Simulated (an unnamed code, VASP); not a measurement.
## Two plane-wave programs on MgSb

```xyz
2
Lattice="4.2085 0.0000 0.0000 2.1043 3.6447 0.0000 2.1043 1.2149 3.4362" Properties=species:S:1:pos:R:3 pbc="T T T"
Mg    0.0000    0.0000    0.0000
Sb    4.2085    2.4298    1.7181
```

The cell comes from a database or a generator and needn't be the stable form of this composition.

Alike in both runs: task single point; functional revPBE; k mesh 6 × 6 × 6; occupations gaussian, width 0.15 eV; no spin polarisation.

|  | VASP | unnamed code |
| --- | --- | --- |
| version | VASP 6.6.1 | unnamed code |
| potentials or method | VASP PAW PBE potentials, release 64 (Mg, Sb) | plane waves, PAW |
| plane-wave cutoff (eV) | 520 | 510 |
| valence electrons in the cell | 7 | 25 |

```tsv
	VASP	unnamed code	unnamed code less VASP
gap on the k mesh at the Fermi level (eV)	none	none	-
pressure (GPa)	0.8	0.9	+0.07
```

A gap of «none» marks a metal or a gap that the smearing closes. The functional is the same, so the differences come from potentials, cutoffs and numerics. The two sets of potentials don't hold the same shells in valence.

Caveats: the PAW data sets were made with another functional, which shifts forces and pressure a little (VASP). Spin-orbit coupling is left out, which matters for the levels of Sb.
